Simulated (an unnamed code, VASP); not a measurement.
# InAs in two plane-wave programs, part 4 of 5

Aim: how closely do two programs agree when they are given the same cell, functional and k mesh? Of the first pair: The structure shown is the end of the unnamed-code relaxation below.

VASP 6.6.1 and the unnamed code.

So far: Set-up; the unnamed code: relaxation, r2SCAN; VASP: single point, r2SCAN, cell relaxed in part, pair 1; Comparison.

## 6. VASP: single point, r2SCAN, start cell, pair 2

Level of this step: r2SCAN; plane waves and PAW (As, In_d) (VASP).

The same cell, functional, mesh and smearing now go to VASP, with its own data sets.

File INCAR:

```
SYSTEM = InAs
PREC = Accurate
ENCUT = 440
EDIFF = 1E-06
NELM = 120
ISMEAR = 0
SIGMA = 0.01
LREAL = .FALSE.
ALGO = Normal
METAGGA = R2SCAN
LASPH = .TRUE.
NBANDS = 15
LORBIT = 11
LWAVE = .FALSE.
LCHARG = .FALSE.
ISIF = 2
ISYM = 2
GGA_COMPAT = .FALSE.
EFERMI = MIDGAP
LMIXTAU = .TRUE.
KPAR = 2
```

File POSCAR:

```
InAs
1.0
   -0.1153970000      3.0609780000      3.0609780000
    3.0609780000     -0.1153970000      3.0609780000
    3.0609780000      3.0609780000     -0.1153970000
As In
1 1
Direct
    0.7476092385      0.7476092385      0.7476092385
    0.0023907199      0.0023907199      0.0023907199
```

File KPOINTS:

```
Points of the shifted mesh
1728
Reciprocal
 0.0416666667  0.0416666667  0.0416666667 1
 0.0416666667  0.0416666667  0.1250000000 1
 0.0416666667  0.0416666667  0.2083333333 1
 0.0416666667  0.0416666667  0.2916666667 1
 0.0416666667  0.0416666667  0.3750000000 1
 0.0416666667  0.0416666667  0.4583333333 1
 0.0416666667  0.0416666667  0.5416666667 1
 0.0416666667  0.0416666667  0.6250000000 1
 0.0416666667  0.0416666667  0.7083333333 1
 0.0416666667  0.0416666667  0.7916666667 1
 0.0416666667  0.0416666667  0.8750000000 1
 0.0416666667  0.0416666667  0.9583333333 1
 0.0416666667  0.1250000000  0.0416666667 1
 0.0416666667  0.1250000000  0.1250000000 1
 0.0416666667  0.1250000000  0.2083333333 1
 0.0416666667  0.1250000000  0.2916666667 1
 0.0416666667  0.1250000000  0.3750000000 1
 0.0416666667  0.1250000000  0.4583333333 1
 0.0416666667  0.1250000000  0.5416666667 1
 0.0416666667  0.1250000000  0.6250000000 1
 0.0416666667  0.1250000000  0.7083333333 1
 0.0416666667  0.1250000000  0.7916666667 1
 0.0416666667  0.1250000000  0.8750000000 1
 0.0416666667  0.1250000000  0.9583333333 1
 0.0416666667  0.2083333333  0.0416666667 1
 0.0416666667  0.2083333333  0.1250000000 1
 0.0416666667  0.2083333333  0.2083333333 1
 0.0416666667  0.2083333333  0.2916666667 1
 0.0416666667  0.2083333333  0.3750000000 1
 0.0416666667  0.2083333333  0.4583333333 1
 0.0416666667  0.2083333333  0.5416666667 1
 0.0416666667  0.2083333333  0.6250000000 1
 0.0416666667  0.2083333333  0.7083333333 1
 0.0416666667  0.2083333333  0.7916666667 1
 0.0416666667  0.2083333333  0.8750000000 1
 0.0416666667  0.2083333333  0.9583333333 1
 0.0416666667  0.2916666667  0.0416666667 1
 0.0416666667  0.2916666667  0.1250000000 1
 0.0416666667  0.2916666667  0.2083333333 1
 0.0416666667  0.2916666667  0.2916666667 1
 0.0416666667  0.2916666667  0.3750000000 1
 0.0416666667  0.2916666667  0.4583333333 1
 0.0416666667  0.2916666667  0.5416666667 1
 0.0416666667  0.2916666667  0.6250000000 1
 0.0416666667  0.2916666667  0.7083333333 1
 0.0416666667  0.2916666667  0.7916666667 1
 0.0416666667  0.2916666667  0.8750000000 1
 0.0416666667  0.2916666667  0.9583333333 1
 0.0416666667  0.3750000000  0.0416666667 1
 0.0416666667  0.3750000000  0.1250000000 1
 0.0416666667  0.3750000000  0.2083333333 1
 0.0416666667  0.3750000000  0.2916666667 1
 0.0416666667  0.3750000000  0.3750000000 1
 0.0416666667  0.3750000000  0.4583333333 1
 0.0416666667  0.3750000000  0.5416666667 1
 0.0416666667  0.3750000000  0.6250000000 1
 0.0416666667  0.3750000000  0.7083333333 1
 0.0416666667  0.3750000000  0.7916666667 1
 0.0416666667  0.3750000000  0.8750000000 1
 0.0416666667  0.3750000000  0.9583333333 1
 0.0416666667  0.4583333333  0.0416666667 1
 0.0416666667  0.4583333333  0.1250000000 1
 0.0416666667  0.4583333333  0.2083333333 1
 0.0416666667  0.4583333333  0.2916666667 1
 0.0416666667  0.4583333333  0.3750000000 1
 0.0416666667  0.4583333333  0.4583333333 1
 0.0416666667  0.4583333333  0.5416666667 1
 0.0416666667  0.4583333333  0.6250000000 1
 0.0416666667  0.4583333333  0.7083333333 1
 0.0416666667  0.4583333333  0.7916666667 1
 0.0416666667  0.4583333333  0.8750000000 1
 0.0416666667  0.4583333333  0.9583333333 1
 0.0416666667  0.5416666667  0.0416666667 1
 0.0416666667  0.5416666667  0.1250000000 1
 0.0416666667  0.5416666667  0.2083333333 1
 0.0416666667  0.5416666667  0.2916666667 1
 0.0416666667  0.5416666667  0.3750000000 1
 0.0416666667  0.5416666667  0.4583333333 1
 0.0416666667  0.5416666667  0.5416666667 1
 0.0416666667  0.5416666667  0.6250000000 1
 0.0416666667  0.5416666667  0.7083333333 1
 0.0416666667  0.5416666667  0.7916666667 1
 0.0416666667  0.5416666667  0.8750000000 1
 0.0416666667  0.5416666667  0.9583333333 1
 0.0416666667  0.6250000000  0.0416666667 1
 0.0416666667  0.6250000000  0.1250000000 1
 0.0416666667  0.6250000000  0.2083333333 1
 0.0416666667  0.6250000000  0.2916666667 1
 0.0416666667  0.6250000000  0.3750000000 1
 0.0416666667  0.6250000000  0.4583333333 1
 0.0416666667  0.6250000000  0.5416666667 1
 0.0416666667  0.6250000000  0.6250000000 1
 0.0416666667  0.6250000000  0.7083333333 1
 0.0416666667  0.6250000000  0.7916666667 1
 0.0416666667  0.6250000000  0.8750000000 1
 0.0416666667  0.6250000000  0.9583333333 1
 0.0416666667  0.7083333333  0.0416666667 1
 0.0416666667  0.7083333333  0.1250000000 1
 0.0416666667  0.7083333333  0.2083333333 1
 0.0416666667  0.7083333333  0.2916666667 1
 0.0416666667  0.7083333333  0.3750000000 1
 0.0416666667  0.7083333333  0.4583333333 1
 0.0416666667  0.7083333333  0.5416666667 1
 0.0416666667  0.7083333333  0.6250000000 1
 0.0416666667  0.7083333333  0.7083333333 1
 0.0416666667  0.7083333333  0.7916666667 1
 0.0416666667  0.7083333333  0.8750000000 1
 0.0416666667  0.7083333333  0.9583333333 1
 0.0416666667  0.7916666667  0.0416666667 1
 0.0416666667  0.7916666667  0.1250000000 1
 0.0416666667  0.7916666667  0.2083333333 1
 0.0416666667  0.7916666667  0.2916666667 1
[... 1390 lines left out ...]
 0.8750000000  0.4583333333  0.1250000000 1
 0.8750000000  0.4583333333  0.2083333333 1
 0.8750000000  0.4583333333  0.2916666667 1
 0.8750000000  0.4583333333  0.3750000000 1
 0.8750000000  0.4583333333  0.4583333333 1
 0.8750000000  0.4583333333  0.5416666667 1
 0.8750000000  0.4583333333  0.6250000000 1
 0.8750000000  0.4583333333  0.7083333333 1
 0.8750000000  0.4583333333  0.7916666667 1
 0.8750000000  0.4583333333  0.8750000000 1
 0.8750000000  0.4583333333  0.9583333333 1
 0.8750000000  0.5416666667  0.0416666667 1
 0.8750000000  0.5416666667  0.1250000000 1
 0.8750000000  0.5416666667  0.2083333333 1
 0.8750000000  0.5416666667  0.2916666667 1
 0.8750000000  0.5416666667  0.3750000000 1
 0.8750000000  0.5416666667  0.4583333333 1
 0.8750000000  0.5416666667  0.5416666667 1
 0.8750000000  0.5416666667  0.6250000000 1
 0.8750000000  0.5416666667  0.7083333333 1
 0.8750000000  0.5416666667  0.7916666667 1
 0.8750000000  0.5416666667  0.8750000000 1
 0.8750000000  0.5416666667  0.9583333333 1
 0.8750000000  0.6250000000  0.0416666667 1
 0.8750000000  0.6250000000  0.1250000000 1
 0.8750000000  0.6250000000  0.2083333333 1
 0.8750000000  0.6250000000  0.2916666667 1
 0.8750000000  0.6250000000  0.3750000000 1
 0.8750000000  0.6250000000  0.4583333333 1
 0.8750000000  0.6250000000  0.5416666667 1
 0.8750000000  0.6250000000  0.6250000000 1
 0.8750000000  0.6250000000  0.7083333333 1
 0.8750000000  0.6250000000  0.7916666667 1
 0.8750000000  0.6250000000  0.8750000000 1
 0.8750000000  0.6250000000  0.9583333333 1
 0.8750000000  0.7083333333  0.0416666667 1
 0.8750000000  0.7083333333  0.1250000000 1
 0.8750000000  0.7083333333  0.2083333333 1
 0.8750000000  0.7083333333  0.2916666667 1
 0.8750000000  0.7083333333  0.3750000000 1
 0.8750000000  0.7083333333  0.4583333333 1
 0.8750000000  0.7083333333  0.5416666667 1
 0.8750000000  0.7083333333  0.6250000000 1
 0.8750000000  0.7083333333  0.7083333333 1
 0.8750000000  0.7083333333  0.7916666667 1
 0.8750000000  0.7083333333  0.8750000000 1
 0.8750000000  0.7083333333  0.9583333333 1
 0.8750000000  0.7916666667  0.0416666667 1
 0.8750000000  0.7916666667  0.1250000000 1
 0.8750000000  0.7916666667  0.2083333333 1
 0.8750000000  0.7916666667  0.2916666667 1
 0.8750000000  0.7916666667  0.3750000000 1
 0.8750000000  0.7916666667  0.4583333333 1
 0.8750000000  0.7916666667  0.5416666667 1
 0.8750000000  0.7916666667  0.6250000000 1
 0.8750000000  0.7916666667  0.7083333333 1
 0.8750000000  0.7916666667  0.7916666667 1
 0.8750000000  0.7916666667  0.8750000000 1
 0.8750000000  0.7916666667  0.9583333333 1
 0.8750000000  0.8750000000  0.0416666667 1
 0.8750000000  0.8750000000  0.1250000000 1
 0.8750000000  0.8750000000  0.2083333333 1
 0.8750000000  0.8750000000  0.2916666667 1
 0.8750000000  0.8750000000  0.3750000000 1
 0.8750000000  0.8750000000  0.4583333333 1
 0.8750000000  0.8750000000  0.5416666667 1
 0.8750000000  0.8750000000  0.6250000000 1
 0.8750000000  0.8750000000  0.7083333333 1
 0.8750000000  0.8750000000  0.7916666667 1
 0.8750000000  0.8750000000  0.8750000000 1
 0.8750000000  0.8750000000  0.9583333333 1
 0.8750000000  0.9583333333  0.0416666667 1
 0.8750000000  0.9583333333  0.1250000000 1
 0.8750000000  0.9583333333  0.2083333333 1
 0.8750000000  0.9583333333  0.2916666667 1
 0.8750000000  0.9583333333  0.3750000000 1
 0.8750000000  0.9583333333  0.4583333333 1
 0.8750000000  0.9583333333  0.5416666667 1
 0.8750000000  0.9583333333  0.6250000000 1
 0.8750000000  0.9583333333  0.7083333333 1
 0.8750000000  0.9583333333  0.7916666667 1
 0.8750000000  0.9583333333  0.8750000000 1
 0.8750000000  0.9583333333  0.9583333333 1
 0.9583333333  0.0416666667  0.0416666667 1
 0.9583333333  0.0416666667  0.1250000000 1
 0.9583333333  0.0416666667  0.2083333333 1
 0.9583333333  0.0416666667  0.2916666667 1
 0.9583333333  0.0416666667  0.3750000000 1
 0.9583333333  0.0416666667  0.4583333333 1
 0.9583333333  0.0416666667  0.5416666667 1
 0.9583333333  0.0416666667  0.6250000000 1
 0.9583333333  0.0416666667  0.7083333333 1
 0.9583333333  0.0416666667  0.7916666667 1
 0.9583333333  0.0416666667  0.8750000000 1
 0.9583333333  0.0416666667  0.9583333333 1
 0.9583333333  0.1250000000  0.0416666667 1
 0.9583333333  0.1250000000  0.1250000000 1
 0.9583333333  0.1250000000  0.2083333333 1
 0.9583333333  0.1250000000  0.2916666667 1
 0.9583333333  0.1250000000  0.3750000000 1
 0.9583333333  0.1250000000  0.4583333333 1
 0.9583333333  0.1250000000  0.5416666667 1
 0.9583333333  0.1250000000  0.6250000000 1
 0.9583333333  0.1250000000  0.7083333333 1
 0.9583333333  0.1250000000  0.7916666667 1
 0.9583333333  0.1250000000  0.8750000000 1
 0.9583333333  0.1250000000  0.9583333333 1
 0.9583333333  0.2083333333  0.0416666667 1
 0.9583333333  0.2083333333  0.1250000000 1
 0.9583333333  0.2083333333  0.2083333333 1
 0.9583333333  0.2083333333  0.2916666667 1
 0.9583333333  0.2083333333  0.3750000000 1
 0.9583333333  0.2083333333  0.4583333333 1
 0.9583333333  0.2083333333  0.5416666667 1
 0.9583333333  0.2083333333  0.6250000000 1
 0.9583333333  0.2083333333  0.7083333333 1
 0.9583333333  0.2083333333  0.7916666667 1
 0.9583333333  0.2083333333  0.8750000000 1
 0.9583333333  0.2083333333  0.9583333333 1
 0.9583333333  0.2916666667  0.0416666667 1
 0.9583333333  0.2916666667  0.1250000000 1
 0.9583333333  0.2916666667  0.2083333333 1
 0.9583333333  0.2916666667  0.2916666667 1
 0.9583333333  0.2916666667  0.3750000000 1
 0.9583333333  0.2916666667  0.4583333333 1
 0.9583333333  0.2916666667  0.5416666667 1
 0.9583333333  0.2916666667  0.6250000000 1
 0.9583333333  0.2916666667  0.7083333333 1
 0.9583333333  0.2916666667  0.7916666667 1
 0.9583333333  0.2916666667  0.8750000000 1
 0.9583333333  0.2916666667  0.9583333333 1
 0.9583333333  0.3750000000  0.0416666667 1
 0.9583333333  0.3750000000  0.1250000000 1
 0.9583333333  0.3750000000  0.2083333333 1
 0.9583333333  0.3750000000  0.2916666667 1
 0.9583333333  0.3750000000  0.3750000000 1
 0.9583333333  0.3750000000  0.4583333333 1
 0.9583333333  0.3750000000  0.5416666667 1
 0.9583333333  0.3750000000  0.6250000000 1
 0.9583333333  0.3750000000  0.7083333333 1
 0.9583333333  0.3750000000  0.7916666667 1
 0.9583333333  0.3750000000  0.8750000000 1
 0.9583333333  0.3750000000  0.9583333333 1
 0.9583333333  0.4583333333  0.0416666667 1
 0.9583333333  0.4583333333  0.1250000000 1
 0.9583333333  0.4583333333  0.2083333333 1
 0.9583333333  0.4583333333  0.2916666667 1
 0.9583333333  0.4583333333  0.3750000000 1
 0.9583333333  0.4583333333  0.4583333333 1
 0.9583333333  0.4583333333  0.5416666667 1
 0.9583333333  0.4583333333  0.6250000000 1
 0.9583333333  0.4583333333  0.7083333333 1
 0.9583333333  0.4583333333  0.7916666667 1
 0.9583333333  0.4583333333  0.8750000000 1
 0.9583333333  0.4583333333  0.9583333333 1
 0.9583333333  0.5416666667  0.0416666667 1
 0.9583333333  0.5416666667  0.1250000000 1
 0.9583333333  0.5416666667  0.2083333333 1
 0.9583333333  0.5416666667  0.2916666667 1
 0.9583333333  0.5416666667  0.3750000000 1
 0.9583333333  0.5416666667  0.4583333333 1
 0.9583333333  0.5416666667  0.5416666667 1
 0.9583333333  0.5416666667  0.6250000000 1
 0.9583333333  0.5416666667  0.7083333333 1
 0.9583333333  0.5416666667  0.7916666667 1
 0.9583333333  0.5416666667  0.8750000000 1
 0.9583333333  0.5416666667  0.9583333333 1
 0.9583333333  0.6250000000  0.0416666667 1
 0.9583333333  0.6250000000  0.1250000000 1
 0.9583333333  0.6250000000  0.2083333333 1
 0.9583333333  0.6250000000  0.2916666667 1
 0.9583333333  0.6250000000  0.3750000000 1
 0.9583333333  0.6250000000  0.4583333333 1
 0.9583333333  0.6250000000  0.5416666667 1
 0.9583333333  0.6250000000  0.6250000000 1
 0.9583333333  0.6250000000  0.7083333333 1
 0.9583333333  0.6250000000  0.7916666667 1
 0.9583333333  0.6250000000  0.8750000000 1
 0.9583333333  0.6250000000  0.9583333333 1
 0.9583333333  0.7083333333  0.0416666667 1
 0.9583333333  0.7083333333  0.1250000000 1
 0.9583333333  0.7083333333  0.2083333333 1
 0.9583333333  0.7083333333  0.2916666667 1
 0.9583333333  0.7083333333  0.3750000000 1
 0.9583333333  0.7083333333  0.4583333333 1
 0.9583333333  0.7083333333  0.5416666667 1
 0.9583333333  0.7083333333  0.6250000000 1
 0.9583333333  0.7083333333  0.7083333333 1
 0.9583333333  0.7083333333  0.7916666667 1
 0.9583333333  0.7083333333  0.8750000000 1
 0.9583333333  0.7083333333  0.9583333333 1
 0.9583333333  0.7916666667  0.0416666667 1
 0.9583333333  0.7916666667  0.1250000000 1
 0.9583333333  0.7916666667  0.2083333333 1
 0.9583333333  0.7916666667  0.2916666667 1
 0.9583333333  0.7916666667  0.3750000000 1
 0.9583333333  0.7916666667  0.4583333333 1
 0.9583333333  0.7916666667  0.5416666667 1
 0.9583333333  0.7916666667  0.6250000000 1
 0.9583333333  0.7916666667  0.7083333333 1
 0.9583333333  0.7916666667  0.7916666667 1
 0.9583333333  0.7916666667  0.8750000000 1
 0.9583333333  0.7916666667  0.9583333333 1
 0.9583333333  0.8750000000  0.0416666667 1
 0.9583333333  0.8750000000  0.1250000000 1
 0.9583333333  0.8750000000  0.2083333333 1
 0.9583333333  0.8750000000  0.2916666667 1
 0.9583333333  0.8750000000  0.3750000000 1
 0.9583333333  0.8750000000  0.4583333333 1
 0.9583333333  0.8750000000  0.5416666667 1
 0.9583333333  0.8750000000  0.6250000000 1
 0.9583333333  0.8750000000  0.7083333333 1
 0.9583333333  0.8750000000  0.7916666667 1
 0.9583333333  0.8750000000  0.8750000000 1
 0.9583333333  0.8750000000  0.9583333333 1
 0.9583333333  0.9583333333  0.0416666667 1
 0.9583333333  0.9583333333  0.1250000000 1
 0.9583333333  0.9583333333  0.2083333333 1
 0.9583333333  0.9583333333  0.2916666667 1
 0.9583333333  0.9583333333  0.3750000000 1
 0.9583333333  0.9583333333  0.4583333333 1
 0.9583333333  0.9583333333  0.5416666667 1
 0.9583333333  0.9583333333  0.6250000000 1
 0.9583333333  0.9583333333  0.7083333333 1
 0.9583333333  0.9583333333  0.7916666667 1
 0.9583333333  0.9583333333  0.8750000000 1
 0.9583333333  0.9583333333  0.9583333333 1
```

PAW data sets: As and In_d (PBE family, release 64).

Command:

```sh
> mpirun -np 2 vasp_std
```

Numbers of over 12 decimals in the logs are rounded to 6 here.

The log of the run:

```text
[banner, memory and clock lines left out]
running    2 mpi-ranks, on    1 nodes
[...]
[... a notice as in an earlier step ...]

 LDA part: xc-table for (None), standard interpolation
 POSCAR, INCAR and KPOINTS ok, starting setup
[...]
entering main loop
       N       E                     dE             d eps       ncg     rms          rms(c)
DAV:   1     0.770450122984E+02    0.77045E+02   -0.77051E+03 51997   0.114E+03
DAV:   2    -0.337720526270E+02   -0.11082E+03   -0.10683E+03 56691   0.285E+02
DAV:   3    -0.412129092258E+02   -0.74409E+01   -0.74023E+01 66183   0.784E+01
DAV:   4    -0.414138713046E+02   -0.20096E+00   -0.20090E+00 66802   0.146E+01
[...]
DAV:  25    -0.379981380692E+02    0.64084E-05   -0.11150E-05 70254   0.362E-02    0.696E-03
DAV:  26    -0.379981509507E+02   -0.12881E-04   -0.76382E-06 53611   0.399E-02    0.131E-02
DAV:  27    -0.379981508677E+02    0.82951E-07   -0.38716E-06 70937   0.234E-02
   1 F= -.37998151E+02 E0= -.37998151E+02  d E =0.000000E+00
```

OUTCAR, selected parts (step 6):

```text
  Total       -1.1219419     -1.1219419     -1.1219419      0.5162282      0.5162282      0.5162282
  in kB      -29.6614003    -29.6614003    -29.6614003     13.6478113     13.6478113     13.6478113
  external PRESSURE =     -29.6614003 kB  Pullay stress =       0.0000000 kB

 POSITION                                       TOTAL-FORCE (eV/Angst)
 -----------------------------------------------------------------------------------
      4.49056      4.49056      4.49056        -0.032048     -0.032048     -0.032048
      0.01436      0.01436      0.01436         0.032048      0.032048      0.032048
 -----------------------------------------------------------------------------------
    total drift:                                0.001559      0.001559      0.001560

  FREE ENERGIE OF THE ION-ELECTRON SYSTEM (eV)
  ---------------------------------------------------
  free  energy   TOTEN  =       -37.9981508677 eV

  energy  without entropy=      -37.9981508677  energy(sigma->0) =      -37.99815087

[... 1 part as in an earlier step ...]

[... 2 further parts left out ...]
[key lines of the parts left out:]
E-fermi :   3.6248
```

The run ends at a pressure of -2.97 GPa, with forces up to 0.056 eV/Å.

## 7. Differences

What differs besides the data sets and the points named for the pairs above, as far as they apply: the data sets hold 28 valence electrons in the unnamed code (on its PAW soft_1 files) and 18 in VASP; the cutoff is 500 eV in the unnamed code and 440 eV in VASP. Total energies have different zeros and are not compared.

Forces (eV/Å; atoms numbered as in POSCAR):

```tsv
atom	unnamed code x, y, z	VASP x, y, z
As1	-0.031, -0.031, -0.031	-0.032, -0.032, -0.032
In2	0.031, 0.031, 0.031	0.032, 0.032, 0.032
```

The forces differ by 0.8 meV/Å r.m.s., which is 2.6 % of the r.m.s. force of 0.032 eV/Å (both taken over all components).

## 8. The unnamed code: relaxation, r2SCAN

This run makes the geometry at which the two programs are then compared. The cell compared in this pair holds 60.28 Å³, against 60.60 Å³ for the pair before.

The structure compared here is the end of the unnamed-code relaxation.

This is the run of step 5 again, met here at its other cell.

## 9. VASP: single point, r2SCAN, cell relaxed in part, pair 3

The same cell, functional, mesh and smearing now go to VASP, with its own data sets.

Edit INCAR of step 6 so:

```diff
@@ -2,3 +2,3 @@
 PREC = Accurate
-ENCUT = 440
+ENCUT = 550
 EDIFF = 1E-06
```

File POSCAR:

```
InAs
1.0
   -0.1259863051      3.0503895110      3.0503895110
    3.0503895110     -0.1259863051      3.0503895110
    3.0503895110      3.0503895110     -0.1259863051
As In
1 1
Direct
    0.7468977745      0.7468977745      0.7468977745
    0.0031022255      0.0031022255      0.0031022255
```

KPOINTS is that of step 6.

Command:

```sh
> mpirun -np 2 vasp_std
```

The log of the run:

```text
[... set-up lines as in an earlier step ...]
 entering main loop
       N       E                     dE             d eps       ncg     rms          rms(c)
DAV:   1     0.853739708536E+02    0.85374E+02   -0.87492E+03 51959   0.134E+03
DAV:   2    -0.328978474547E+02   -0.11827E+03   -0.11386E+03 55858   0.314E+02
DAV:   3    -0.411876945632E+02   -0.82898E+01   -0.82357E+01 66855   0.837E+01
DAV:   4    -0.414141529418E+02   -0.22646E+00   -0.22638E+00 64922   0.153E+01
[...]
DAV:  18    -0.379997762908E+02   -0.18772E-03   -0.24180E-05 62207   0.425E-02    0.128E-01
DAV:  19    -0.379999174104E+02   -0.14112E-03   -0.29949E-05 56796   0.440E-02    0.127E-01
DAV:  20    -0.379999214027E+02   -0.39923E-05   -0.11662E-05 66847   0.260E-02    0.901E-02
   1 F= -.38000009E+02 E0= -.38000009E+02  d E =0.000000E+00
```

Hardware: 2 MPI ranks of Intel Xeon Platinum 8488C (Sapphire Rapids), shared host.

(Continued in part 5 of 5.)

[Lines on the potential files, build, host, timing and source positions are cut from VASP's logs without a mark.]

[Logs are printed without paths, hosts, clocks, repeated set-up lines and the standing remarks that a program may print on its own settings, such as how far it seeks lower states.]

[Hosts, paths, dates, database ids (printed as entryN), source tags and the programs' standing remarks are cut or masked in the printed files.]

[VASP runs that did not converge can be left out without a line of their own.]
